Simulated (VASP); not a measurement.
Set up this calculation in VASP 6.6.1, as the native input.

```yaml
Task: band structure
Functional: PBE
Potentials_or_basis: VASP PAW PBE potentials, release 64 (Au, In_d)
Cutoff: 520 eV
k_mesh: 7 × 7 × 7
Occupations: fermi-dirac, width 0.05 eV
Spin: no spin polarisation
Further_INCAR_settings: ALGO = Normal; EDIFF = 1e-07; NBANDS = 26
```

In2Au:

```
Au In
1.0
     0.00000    3.25100    3.25100
     3.25100    0.00000    3.25100
     3.25100    3.25100    0.00000
Au In
1 2
Direct
  0.00000 0.00000 0.00000
  0.75000 0.75000 0.75000
  0.25000 0.25000 0.25000
```

The input as run:

POSCAR

```
In2Au
1.0
    0.0000000000      3.2510000000      3.2510000000
    3.2510000000      0.0000000000      3.2510000000
    3.2510000000      3.2510000000      0.0000000000
Au In
1 2
Direct
    0.0000000000      0.0000000000      0.0000000000
    0.7500000000      0.7500000000      0.7500000000
    0.2500000000      0.2500000000      0.2500000000
```

INCAR.step1

```
SYSTEM = In2Au
PREC     = Accurate       ! precision mode
ENCUT    = 520            ! plane-wave cutoff, eV
EDIFF    = 1E-7           ! SCF threshold, eV
ISMEAR   = -1             ! smearing method
SIGMA    = 0.05           ! smearing width, eV
LREAL    = .False.        ! projectors in reciprocal space
LASPH    = .True.         ! aspherical terms in the spheres
NELM     = 100            ! most SCF steps
ALGO     = Normal         ! electronic algorithm
ISIF     = 2              ! what is computed and relaxed
LWAVE    = .False.        ! write WAVECAR
LCHARG   = .True.         ! write CHGCAR
LMAXMIX  = 4              ! l up to which the mixer works
GGA      = PE             ! functional
NBANDS   = 26             ! bands
```

KPOINTS.step1

```
Automatic mesh
0
Gamma
  7 7 7
  0 0 0
```

INCAR.step2

```
SYSTEM = In2Au
PREC     = Accurate       ! precision mode
ENCUT    = 520            ! plane-wave cutoff, eV
EDIFF    = 1E-7           ! SCF threshold, eV
ISMEAR   = 0              ! smearing method
SIGMA    = 0.05           ! smearing width, eV
LREAL    = .False.        ! projectors in reciprocal space
LASPH    = .True.         ! aspherical terms in the spheres
NELM     = 100            ! most SCF steps
ALGO     = Normal         ! electronic algorithm
ISIF     = 2              ! what is computed and relaxed
LWAVE    = .False.        ! write WAVECAR
LCHARG   = .False.        ! write CHGCAR
LMAXMIX  = 4              ! l up to which the mixer works
GGA      = PE             ! functional
NBANDS   = 26             ! bands
ICHARG   = 11             ! starting density
```

KPOINTS.step2

```
path GXWKGLUWLK,UX
10
line-mode
reciprocal
 0.0000000000  0.0000000000  0.0000000000  G
 0.5000000000  0.0000000000  0.5000000000  X

 0.5000000000  0.0000000000  0.5000000000  X
 0.5000000000  0.2500000000  0.7500000000  W

 0.5000000000  0.2500000000  0.7500000000  W
 0.3750000000  0.3750000000  0.7500000000  K

 0.3750000000  0.3750000000  0.7500000000  K
 0.0000000000  0.0000000000  0.0000000000  G

 0.0000000000  0.0000000000  0.0000000000  G
 0.5000000000  0.5000000000  0.5000000000  L

 0.5000000000  0.5000000000  0.5000000000  L
 0.6250000000  0.2500000000  0.6250000000  U

 0.6250000000  0.2500000000  0.6250000000  U
 0.5000000000  0.2500000000  0.7500000000  W

 0.5000000000  0.2500000000  0.7500000000  W
 0.5000000000  0.5000000000  0.5000000000  L

 0.5000000000  0.5000000000  0.5000000000  L
 0.3750000000  0.3750000000  0.7500000000  K

 0.6250000000  0.2500000000  0.6250000000  U
 0.5000000000  0.0000000000  0.5000000000  X
```

Potentials or basis: VASP PAW PBE potentials, release 64 (Au, In_d).

Run with:

```sh
$ cat potpaw_PBE.64/Au/POTCAR potpaw_PBE.64/In_d/POTCAR > POTCAR
$ cp INCAR.step1 INCAR
$ cp KPOINTS.step1 KPOINTS
$ mpirun -np 1 vasp_std > vasp.out
$ cp INCAR.step2 INCAR
$ cp KPOINTS.step2 KPOINTS
$ mpirun -np 1 vasp_std > vasp.out
```

Results of the run:

| Item | Value |
| --- | --- |
| Band gap along the path | none (metal or under the smearing width) |

Caveat: the log is that of the step along the path at fixed density, whose energy, stress, charges and moments have no meaning; spin-orbit coupling is left out, which moves the levels of the heavy elements.

It took 2.4 min on 1 thread of Intel(R) Xeon(R) Platinum 8259CL CPU @ 2.50GHz (Skylake/Cascade Lake), on a shared host, peak memory 0.31 GiB.
